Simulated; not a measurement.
## Relativistic treatment of K

```
K
1.0
     0.00000    3.39187    3.39187
     3.39187    0.00000    3.39187
     3.39187    3.39187    0.00000
K
1
Direct
  0.00000 0.00000 0.00000
```

Conventional cell: a = 6.784 Å, b = 6.784 Å, c = 6.784 Å, α = 90.00°, β = 90.00°, γ = 90.00°.

Structure from Materials Project entry mp-10157 (possibly hypothetical), not relaxed further.

One fixed cell is solved with r²SCAN by LAPW (all electrons) under different relativistic treatments. Pressure is positive in compression.

The runs use a Γ-centred 11×11×11 k mesh, Fermi–Dirac smearing of 0.05 eV, basis error target 1 meV/atom, no spin polarisation.

| setting | P (GPa) | lowest level at Γ above −25 eV, from the valence-band top or, without a gap, the Fermi level (eV) |
| --- | --- | --- |
| scalar-relativistic | -0.05 | -16.33 |
| non-relativistic | -0.03 | -16.36 |

Run times: of two timed runs behind this, the shorter needed 2.8 s of wall time and the longer 3.6 s, on one thread of Intel Xeon Platinum 8488C (Sapphire Rapids), where recorded. Some hosts were shared, and the program was a development build.
